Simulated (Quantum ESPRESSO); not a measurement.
# MnPt (P4/mmm) in Quantum ESPRESSO: single point with PBEsol

Aim: the single point of MnPt with PBEsol.

Everything below comes from runs of Quantum ESPRESSO 7.5. Logs are shortened: lines on timing, memory, paths and dates and some standing lists are left out, and cuts for length are marked.

## (1) The structure

It takes space group P4/mmm (No. 123, tetragonal). The conventional cell has a = 2.830 Å, b = 2.830 Å, c = 3.660 Å, α = 90.00°, β = 90.00°, γ = 90.00°. Pt (site symmetry 4/mmm) has 8 Mn at 2.71 Å and 4 Pt at 2.83 Å as nearest neighbours. Mn (site symmetry 4/mmm) has 8 Pt at 2.71 Å and 4 Mn at 2.83 Å as nearest neighbours.

## (2) Single point, PBEsol, collinear spin, ferromagnetic start

run.py

```python
import numpy as np
from ase.calculators.espresso import Espresso, EspressoProfile
from ase.io import read

atoms = read('MnPt.xyz')
atoms.set_initial_magnetic_moments([0.0, 4.0])

input_data = {
    'control': {'calculation': 'scf', 'prefix': 'pwscf', 'outdir': './tmp', 'tprnfor': True, 'tstress': True, 'disk_io': 'nowf'},
    'system': {'ecutwfc': 45.0, 'ecutrho': 360.0, 'nbnd': 26, 'occupations': 'smearing', 'smearing': 'fd', 'degauss': 0.00367493, 'nspin': 2},
    'electrons': {'conv_thr': 4e-10, 'electron_maxstep': 120, 'mixing_beta': 0.3},
}
pseudopotentials = {'Mn': 'mn_pbesol_v1.5.uspp.F.UPF', 'Pt': 'pt_pbesol_v1.4.uspp.F.UPF'}
profile = EspressoProfile(command='mpirun -n 2 pw.x -nk 2', pseudo_dir='pseudo')
dft = Espresso(profile=profile, input_data=input_data, pseudopotentials=pseudopotentials, kpts=(9, 9, 7), koffset=(0, 0, 0))
atoms.calc = dft

print(f'energy {atoms.get_potential_energy():.8f} eV')
print('forces (eV/A)')
print(np.round(atoms.get_forces(), 6))
print('stress (eV/A^3, Voigt)')
print(np.round(atoms.get_stress(), 8))
print(f'Fermi level {dft.get_fermi_level():.4f} eV')
```

MnPt.xyz

```xyz
2
Lattice="2.8300000000 0.0000000000 0.0000000000 0.0000000000 2.8300000000 0.0000000000 0.0000000000 0.0000000000 3.6600000000" Properties=species:S:1:pos:R:3 pbc="T T T"
Pt     1.4150000000      1.4150000000      1.8300000000
Mn     0.0000000000      0.0000000000      0.0000000000
```

Potentials or basis: GBRV 1.5 PBEsol.

Command:

```bash
$ OMP_NUM_THREADS=1 python run.py
```

Output:

```text
energy -5737.07552941 eV
forces (eV/A)
[[0. 0. 0.]
 [0. 0. 0.]]
stress (eV/A^3, Voigt)
[ 0.01806842  0.01806842  0.04498605 -0.         -0.         -0.        ]
Fermi level 18.7847 eV
```

espresso.pwi:

```text
&CONTROL
   calculation      = 'scf'
   tstress          = .true.
   tprnfor          = .true.
   outdir           = './tmp'
   prefix           = 'pwscf'
   disk_io          = 'nowf'
   pseudo_dir       = 'pseudo'
/
&SYSTEM
   nbnd             = 26
   ecutwfc          = 45.0
   ecutrho          = 360.0
   occupations      = 'smearing'
   degauss          = 0.00367493
   smearing         = 'fd'
   nspin            = 2
   starting_magnetization(1) = 0.0
   starting_magnetization(2) = 4.0
   ntyp             = 2
   nat              = 2
   ibrav            = 0
/
&ELECTRONS
   electron_maxstep = 120
   conv_thr         = 4e-10
   mixing_beta      = 0.3
/
&IONS
/
&CELL
/
&FCP
/
&RISM
/
ATOMIC_SPECIES
Pt  195.084 pt_pbesol_v1.4.uspp.F.UPF
Mn  54.938044 mn_pbesol_v1.5.uspp.F.UPF

K_POINTS automatic
9 9 7  0 0 0

CELL_PARAMETERS angstrom
2.83000000000000 0.00000000000000 0.00000000000000
0.00000000000000 2.83000000000000 0.00000000000000
0.00000000000000 0.00000000000000 3.66000000000000

ATOMIC_POSITIONS angstrom
Pt  1.4150000000 1.4150000000 1.8300000000  
Mn  0.0000000000 0.0000000000 0.0000000000
```

espresso.pwo:

```text
This program is part of the open-source Quantum ESPRESSO suite
     for quantum simulation of materials; please cite
         "P. Giannozzi et al., J. Phys.:Condens. Matter 21 395502 (2009);
         "P. Giannozzi et al., J. Phys.:Condens. Matter 29 465901 (2017);
         "P. Giannozzi et al., J. Chem. Phys. 152 154105 (2020);
     in publications or presentations arising from this work. More details at

Warning: card &CELL ignored
Warning: card &FCP ignored
Warning: card &RISM ignored

     Message from routine setup:
     using ibrav=0 with symmetry is DISCOURAGED, use correct ibrav instead

     K-points division:     npool     =       2
     Subspace diagonalization in iterative solution of the eigenvalue problem:
     a serial algorithm will be used

     G-vector sticks info
     --------------------
     sticks:   dense  smooth     PW     G-vecs:    dense   smooth      PW
     Sum         821     421    137                22789     8097    1441

     Using Slab Decomposition

     bravais-lattice index     =            0
     lattice parameter (alat)  =       5.3479  a.u.
     unit-cell volume          =     197.8111 (a.u.)^3
     number of atoms/cell      =            2
     number of atomic types    =            2
     number of electrons       =        31.00
     number of Kohn-Sham states=           26
     kinetic-energy cutoff     =      45.0000  Ry
     charge density cutoff     =     360.0000  Ry
     scf convergence threshold =      4.0E-10
     mixing beta               =       0.3000
     number of iterations used =            8  plain     mixing
     Exchange-correlation= SLA  PW   PSX  PSC
                           (   1   4  10   8   0   0   0)

     celldm(1)=   5.347925  celldm(2)=   0.000000  celldm(3)=   0.000000
     celldm(4)=   0.000000  celldm(5)=   0.000000  celldm(6)=   0.000000

     crystal axes: (cart. coord. in units of alat)
               a(1) = (   1.000000   0.000000   0.000000 )
               a(2) = (   0.000000   1.000000   0.000000 )
               a(3) = (   0.000000   0.000000   1.293286 )

     reciprocal axes: (cart. coord. in units 2 pi/alat)
               b(1) = (  1.000000  0.000000  0.000000 )
               b(2) = (  0.000000  1.000000  0.000000 )
[... 46 lines left out ...]

     number of k points=    60  Fermi-Dirac smearing, width (Ry)=  0.0037
                       cart. coord. in units 2pi/alat
        k(    1) = (   0.0000000   0.0000000   0.0000000), wk =   0.0017637
        k(    2) = (   0.0000000   0.0000000   0.1104606), wk =   0.0035273
        k(    3) = (   0.0000000   0.0000000   0.2209212), wk =   0.0035273
        k(    4) = (   0.0000000   0.0000000   0.3313817), wk =   0.0035273
        k(    5) = (   0.0000000   0.1111111   0.0000000), wk =   0.0070547
        k(    6) = (   0.0000000   0.1111111   0.1104606), wk =   0.0141093
[... 52 lines left out ...]
        k(   59) = (   0.4444444   0.4444444   0.2209212), wk =   0.0141093
        k(   60) = (   0.4444444   0.4444444   0.3313817), wk =   0.0141093

     Dense  grid:    22789 G-vectors     FFT dimensions: (  36,  36,  45)

     Smooth grid:     8097 G-vectors     FFT dimensions: (  24,  24,  30)

     Check: negative core charge=   -0.000011
     Generating pointlists ...
     new r_m :   0.3953 (alat units)  2.1138 (a.u.) for type    1
     new r_m :   0.3953 (alat units)  2.1138 (a.u.) for type    2

     Initial potential from superposition of free atoms

     starting charge      29.9999, renormalised to      31.0000

     negative rho (up, down):  9.374E-02 9.393E-02
     Starting wfcs are   25 randomized atomic wfcs +    1 random wfcs

     Self-consistent Calculation

     iteration #  1     ecut=    45.00 Ry     beta= 0.30
     Davidson diagonalization with overlap
     ethr =  1.00E-02,  avg # of iterations =  4.7

     negative rho (up, down):  8.880E-02 8.883E-02
[... 151 lines left out ...]
     iteration # 14     ecut=    45.00 Ry     beta= 0.30
     Davidson diagonalization with overlap
     ethr =  1.07E-11,  avg # of iterations =  2.7

     negative rho (up, down):  8.831E-02 8.447E-02

     Magnetic moment per site  (integrated on atomic sphere of radius R)
     atom   1 (R=0.395)  charge= 13.8866  magn=  0.3581
     atom   2 (R=0.395)  charge= 13.6069  magn=  3.7279

     End of self-consistent calculation

     Number of k-points >= 100: set verbosity='high' to print the bands.

     the Fermi energy is    18.7847 ev

!    total energy              =    -421.66731084 Ry
     estimated scf accuracy    <          2.4E-10 Ry
     smearing contrib. (-TS)   =      -0.00089004 Ry
     internal energy E=F+TS    =    -421.66642080 Ry

     The total energy is F=E-TS. E is the sum of the following terms:
     one-electron contribution =    -119.12080299 Ry
     hartree contribution      =      80.78781245 Ry
     xc contribution           =     -83.09396093 Ry
     ewald contribution        =    -300.23946933 Ry

     total magnetization       =     4.17 Bohr mag/cell
     absolute magnetization    =     4.26 Bohr mag/cell

     convergence has been achieved in  14 iterations

     negative rho (up, down):  8.831E-02 8.447E-02

     Forces acting on atoms (cartesian axes, Ry/au):

     atom    1 type  1   force =     0.00000000    0.00000000    0.00000000
     atom    2 type  2   force =     0.00000000    0.00000000    0.00000000

     Total force =     0.000000     Total SCF correction =     0.000000

     Computing stress (Cartesian axis) and pressure

     negative rho (up, down):  8.831E-02 8.447E-02
          total   stress  (Ry/bohr**3)                   (kbar)     P=      -43.32
  -0.00019679   0.00000000   0.00000000          -28.95        0.00        0.00
   0.00000000  -0.00019679   0.00000000            0.00      -28.95        0.00
   0.00000000   0.00000000  -0.00048996            0.00        0.00      -72.08

=------------------------------------------------------------------------------=
   JOB DONE.
=------------------------------------------------------------------------------=
```

Run time: 28 s. Hardware: 2 MPI ranks of Intel Xeon Platinum 8488C (Sapphire Rapids), shared host; peak memory 0.24 GiB.

Results:

```
Free energy                                           : -5737.0760 eV
Pressure                                              : -4.3 GPa
Band gap on the k mesh                                : none (metal or under the smearing width)
Net moment                                            : 4.17 μB per cell
Absolute moment                                       : 4.26 μB per cell
Site moments                                          : Pt +0.36; Mn +3.73 μB
Valence electrons inside the program's atomic spheres : Pt 13.89; Mn 13.61
```

Stress tensor (GPa, compression positive):
```
-2.89  0.00  0.00
 0.00 -2.89  0.00
 0.00  0.00 -7.21
```

## (3) For comparison

An earlier run on the cell as given: functional PBEsol; potentials or basis GBRV 1.5 PBEsol; cutoff 612 eV; density cutoff 4898 eV; k mesh 9 × 9 × 7; occupations fermi-dirac, width 0.05 eV; collinear spin, ferromagnetic start; starting moments [0.0, 4.0] μB.

- Pressure: -4.3 GPa
- Band gap on the k mesh: none (metal or under the smearing width)
- Net moment: 4.17 μB per cell
- Absolute moment: 4.26 μB per cell
- Site moments: Pt +0.36; Mn +3.73 μB
- Valence electrons inside the program's atomic spheres: Pt 13.89; Mn 13.61
